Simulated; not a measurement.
# SiS2: a single-point run

Wanted: field gradients for SiS2.

Method: Kohn-Sham DFT, with the functional, basis and potentials that each input names (as first typed).

**1. The system as given**

It takes space group P2_1/c (No. 14, monoclinic). The conventional cell has a = 6.424 Å, b = 7.947 Å, c = 5.880 Å, α = 90.00°, β = 104.07°, γ = 90.00°. Si (site symmetry 1) is surrounded by 4 S at 2.13 to 2.14 Å. S (site symmetry 1) is surrounded by 2 Si at 2.13 to 2.14 Å.

Coordinates:

```cif
data_structure
_symmetry_space_group_name_H-M 'P2_1/c'
_symmetry_Int_Tables_number 14
_cell_length_a 6.4240
_cell_length_b 7.9469
_cell_length_c 5.8796
_cell_angle_alpha 90.000
_cell_angle_beta 104.074
_cell_angle_gamma 90.000
_cell_volume 291.14
loop_
_atom_site_label
_atom_site_type_symbol
_atom_site_symmetry_multiplicity
_atom_site_Wyckoff_symbol
_atom_site_fract_x
_atom_site_fract_y
_atom_site_fract_z
_atom_site_occupancy
Si1 Si 4 e 0.11659 0.36453 0.61257 1
S1 S 4 e 0.22138 0.60322 0.51438 1
S2 S 4 e 0.24227 0.14644 0.48416 1
```

**2. The run**

input.yaml

```yaml
crystal:
  lattice:
    - [6.4239786121, 0.0, 0.0]
    - [0.0, 7.94685621, 0.0]
    - [-1.4298059042, 0.0, 5.7030704257]
  atoms:
    - { symbol: Si, position: [0.11659341, 0.36453094, 0.61256878] }
    - { symbol: Si, position: [0.88340659, 0.86453094, 0.88743122] }
    - { symbol: Si, position: [0.88340659, 0.63546906, 0.38743122] }
    - { symbol: Si, position: [0.11659341, 0.13546906, 0.11256878] }
    - { symbol: S, position: [0.22138226, 0.60322235, 0.51437941] }
    - { symbol: S, position: [0.77861774, 0.10322235, 0.98562059] }
    - { symbol: S, position: [0.77861774, 0.39677765, 0.48562059] }
    - { symbol: S, position: [0.22138226, 0.89677765, 0.01437941] }
    - { symbol: S, position: [0.24226523, 0.14643501, 0.48416408] }
    - { symbol: S, position: [0.75773477, 0.64643501, 0.01583592] }
    - { symbol: S, position: [0.75773477, 0.85356499, 0.51583592] }
    - { symbol: S, position: [0.24226523, 0.35356499, 0.98416408] }
kpoints:
  mp_grid: { grid: [5, 4, 5] }
scf:
  occupations: { method: fermi_dirac, width: 0.02 }
  max_iter: 75
hamiltonian:
  xc: pbe
  pseudopotentials: { kind: paw }
  hubbard: { sites: [{ species: Si, l: p, u_eff: 20.0 }] }
output:
  forces: true
  stress: true
  populations: true
  efg: { quadrupole_moments_barn: { S: -0.0694 }, contact_densities: true }
```

Started as:

```
$ dft run input.yaml --threads 1 --pin off --max-ram 2560MiB --backend cpu --events-out ev --progress --plain --runs-dir out
```

Q: Will this input give a usable result? If not, why, and what should change?

The run converged and reported no error. That alone doesn't make the input a sound one.

In the input, hamiltonian.hubbard.sites is [{species: Si, l: p, u_eff: 20.0}]. The Hubbard parameter is far from any physical value.

To check: delete hamiltonian.hubbard.sites.

Time and hardware: of two timed runs behind this (inputs of 12 atoms), the shorter took 19 s of wall time and the longer 27 s, on one thread of Intel Xeon 6975P-C (Granite Rapids). The hosts were shared, so the times are rough. The program was a development build.
